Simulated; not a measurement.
Zr₂AlC (P6_3/mmc)

All numbers below come from DFT PBEsol, scalar-relativistic, plane waves, PAW.

Cutoff 420 eV; k points 12×12×4 on the computed 8-atom cell (Γ-centred); Gaussian smearing, width 0.10 eV; no spin polarisation.

The structure is relaxed at this level of theory with its symmetry kept. Whether it is the stable form of this composition wasn't checked.

Space group P6_3/mmc (No. 194). a = 3.290 Å, b = 3.290 Å, c = 14.516 Å, α = 90.00°, β = 90.00°, γ = 120.00°
```
atom site symmetry x y z
  Zr    4f       3m.  0.3333  0.6667  0.0864
  Al    2d      -6m2  0.3333  0.6667  0.7500
   C    2a      -3m.  0.0000  0.0000  0.0000
```

```
Space group                                                       : P6_3/mmc (No. 194)
Volume per atom                                                   : 17.01 Å³
Formation energy from the elements' standard states (uncorrected) : -0.706 eV/atom
Kohn–Sham band gap                                                : none (metal)
Density of states at the Fermi level                              : 2.46 states/eV per cell
Löwdin character within 0.5 eV of the Fermi level                 : Zr 4d 68 %, Al 3p 20 %
Bulk modulus                                                      : 131 GPa
Its pressure derivative                                           : 4.1
Bader charges (e)                                                 : Zr (4 in the cell) 1.40, Al (2 in the cell) -0.76, C (2 in the cell) -2.05
```

Cost: 6 runs of about 11 core-minutes in all, on Arm Neoverse V1 (shared hosts).